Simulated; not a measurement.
SrC2: the gap under strain

SrC2, I4/mmm, a = 4.123 Å, c = 6.806 Å. The structure is a COD entry; whether it is the stable form wasn't checked. The program: PBE, PAW, 420 eV, Γ-centred 8×8×4 mesh on 6 atoms, Gaussian smearing 0.02 eV; no spin polarisation. Series: biaxial strain in the a-b plane, c and atoms relaxed; x is the strain in per cent. The gap is sought over the whole zone.

| x (%) | gap y (eV) |
| --- | --- |
| -6.0 | ? |
| -4.0 | 1.382 |
| -2.0 | 1.547 |
| 0.0 | 1.695 |
| 2.0 | 1.828 |
| 4.0 | 1.949 |
| 6.0 | 2.057 |

Task: Fit y = E0 + c1 x + c2 x² to the other rows, give the deformation potential for this strain, and predict the missing gap.

Result: Least squares on the rows shown. y = 1.6944 + 0.070852 x − 0.0017545 x². The deformation potential is 100 c1 = 7.09 eV per unit strain. At x = -6.0 the fit asked for gives 1.206 eV. The run gave 1.199 eV, so the fit is 0.007 eV too high, a small miss on the scale of the series. Note that a band edge changes its point in the zone among the fitted rows.

Semilocal functionals give gaps under the measured ones; changes of the gap mostly carry over better.

Time and hardware: 14 of the runs behind this (inputs of 6 atoms) took 5.6 to 23 s of wall time each (median 13 s), on one thread (processor not recorded). Among them: PBE single point, 5.6 s; PBE cell relaxation (6 runs), 18 to 23 s each. This isn't a like-for-like benchmark. The program was a development build.
